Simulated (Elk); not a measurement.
Crystal: BaTiO3.

```xyz
5
Lattice="4.0060 0.0000 0.0000 0.0000 4.0060 0.0000 0.0000 0.0000 4.0060" Properties=species:S:1:pos:R:3 pbc="T T T"
Ba    2.0030    2.0030    2.0030
Ti    0.0000    0.0000    0.0000
O     0.0000    0.0000    2.0030
O     0.0000    2.0030    0.0000
O     2.0030    0.0000    0.0000
```

Base run:

* Program: Elk 11.2.3 (patched build)
* Functional: LDA
* Potentials or basis: APW+lo
* rgkmax: 8
* k mesh: 7 × 7 × 7
* Occupations: fermi-dirac, width 0.05 eV
* Spin: no spin polarisation

Its results: band gap on the k mesh 1.77 eV, indirect (least direct gap 1.82 eV).

**Question.** The run is repeated on the same cell with these changes: functional from LDA to TB-mBJ. What comes out?

**Answer.** Band gap on the k mesh 2.50 eV, indirect (least direct gap 2.60 eV).

Caveats: spin-orbit coupling is left out, which moves the levels of the heavy elements; some core charge leaks from the spheres; this is a model potential without an energy functional, so only levels have meaning (some runs).

A k mesh can miss the band edges.

Wall times with 5 atoms in the input: LDA band structure, 29 s; TB-mBJ band structure, 2.3 min. They ran on 8 threads of Arm Neoverse V2. Launch command: `OMP_NUM_THREADS=8 elk`. The times give a sense of scale, and aren't a controlled comparison. The hosts were shared, so the times are rough.
